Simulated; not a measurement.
RbO3I (R3m) from a database structure, relaxed with r2SCAN. It is trigonal, R3m (No. 160); conventional cell a = 6.404 Å, c = 7.908 Å, 18.72 Å³ an atom. Rb is surrounded by 12 O at 3.09–3.40 Å; I is surrounded by 3 O at 1.82 Å; O is surrounded by 1 I at 1.82 Å and 4 Rb at 3.09–3.40 Å.

```
CELL_PARAMETERS angstrom
3.20192 1.84863 2.63603
-3.20192 1.84863 2.63603
0.00000 -3.69726 2.63603
ATOMIC_POSITIONS crystal
Rb 0.51328 0.51328 0.51328
I 0.00089 0.00089 0.00089
O 0.03696 0.60361 0.03696
O 0.03696 0.03696 0.60361
O 0.60361 0.03696 0.03696
```

3 runs of a PAW code on this cell differ in the functional (and in the settings that go with it). Levels are in eV from each run's valence top; v1 is the last filled band, c1 the first empty one.

Run A, mean stress 0.0 GPa (compression positive):
```
point     v5     v3     v1    c1    c2    c3
    Γ  -1.66  -1.34  -1.18  6.07  7.39  7.39
    T  -2.44  -1.05   0.00  3.23  3.23  4.86
   H₂  -2.44  -1.05   0.00  3.24  3.24  4.86
```

Run B, mean stress +3.5 GPa (compression positive):
```
point     v5     v3     v1    c1    c2    c3
    Γ  -1.52  -1.21  -1.04  5.52  6.89  6.89
    T  -2.30  -0.94   0.00  2.89  2.89  4.32
   H₂  -2.30  -0.94   0.00  2.89  2.89  4.32
```

Run C, mean stress -2.5 GPa (compression positive):
```
point     v5     v3     v1    c1    c2    c3
    Γ  -1.51  -1.21  -1.04  5.23  6.81  6.81
    T  -2.31  -0.93   0.00  2.81  2.81  4.15
   H₂  -2.31  -0.93   0.00  2.82  2.82  4.15
```

Question: Match the runs to LDA, PBE, r2SCAN.

Answer: A is r2SCAN, B is PBE, C is LDA. In order of the gap: LDA 2.81, PBE 2.89, r2SCAN 3.23 eV. The stress vanishes for r2SCAN, which relaxed the cell.

No spin polarisation and no zero-point or thermal motion.

No spin-orbit coupling is included; it can move band edges with weight on the heavy atoms by tenths of an eV.

Wall-clock times with 5 atoms in the input: LDA single point, 4.6 s; PBE band structure, 5 s; r2SCAN single point, 7 s; PBE relaxation, 30 s; r2SCAN relaxation, 43 s. They ran on 4 threads of Intel Xeon Platinum 8259CL (Skylake/Cascade Lake). Launch command: `dft run input.yaml --threads 4 --pin off --max-ram 5529MiB --backend cpu --events-out ev --progress --plain --runs-dir out`. The times give a sense of scale, and aren't a controlled comparison. The hosts were shared, and the program was a development build.
